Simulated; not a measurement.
Relaxed sheet of TaS2, cell area A = 9.681 Å²:

```yaml
crystal:
  lattice:
    - [3.34353, 0.00000, 0.00000]
    - [-1.67177, 2.89559, 0.00000]
    - [0.00000, 0.00000, 32.18031]
  periodic: [true, true, false]
  atoms:
    - { symbol: S, position: [0.66667, 0.33333, 0.45207] }
    - { symbol: Ta, position: [0.00000, 0.00000, 0.50000] }
    - { symbol: S, position: [0.33333, 0.66667, 0.54793] }
```

The calculation used DFT PBE+D3(BJ), scalar-relativistic, plane waves, PAW. Plane waves to 420 eV, a k mesh through Γ of 15×15×1 on the computed 3-atom cell and Gaussian smearing (0.10 eV); no spin polarisation. The sheet is isolated along c (Coulomb cut-off).

Under strain along x with y held, atoms relaxed, stress positive in compression; ΔE is the free energy at this smearing, of which the stress is the derivative:

| strain (%) | σxx (N/m) | σyy (N/m) | ΔE (meV/cell) | thickness (Å) |
| --- | --- | --- | --- | --- |
| -2 | 2.258 | 0.469 | 13.40 | 3.112 |
| +2 | -1.946 | -0.375 | 12.11 | 3.055 |

Task: Which in-plane elastic constants follow from the stresses?

Result: Central differences over Δε = 0.04 give C11 = 105.1 N/m from the stress along the strain and C12 = 21.1 N/m from the stress across it. The sheet is hexagonal, so C22 = C11: Poisson's ratio is C12/C11 = 0.20, Young's modulus (C11² − C12²)/C11 = 101 N/m and the shear modulus (C11 − C12)/2 = 42.0 N/m.

Task: Do the energies agree?

Result: The second difference [ΔE(−ε) + ΔE(+ε)]/(A·ε²) = (13.40 + 12.11) meV/(9.681 Å² × 0.0004) × 16.02 N/m per eV/Å² = 105.5 N/m should equal C11 = 105.1 N/m; they differ by 0.4 %, so the two routes agree. The stress in compression and in tension differ in size because of the third-order constants.

Task: The unstrained thickness between the outer atoms is 3.085 Å. How does it respond?

Result: d ln t/dε = (3.055 − 3.112)/(3.085 × 0.04) = -0.46: the sheet thins as it is stretched, as its bonds turn towards the plane.

Spin polarisation was left out, and a magnetic state may lie lower.

Wall times with 3 atoms in the input, where recorded: PBE+D3(BJ) cell relaxation (2 runs), 29 to 37 s each; PBE+D3(BJ) relaxation (3 runs), 71 to 99 s each. They ran on one thread of Arm Neoverse V2 (where recorded). Each time covers all that its run computed. Some hosts were shared, so the times are rough. The program was a development build.
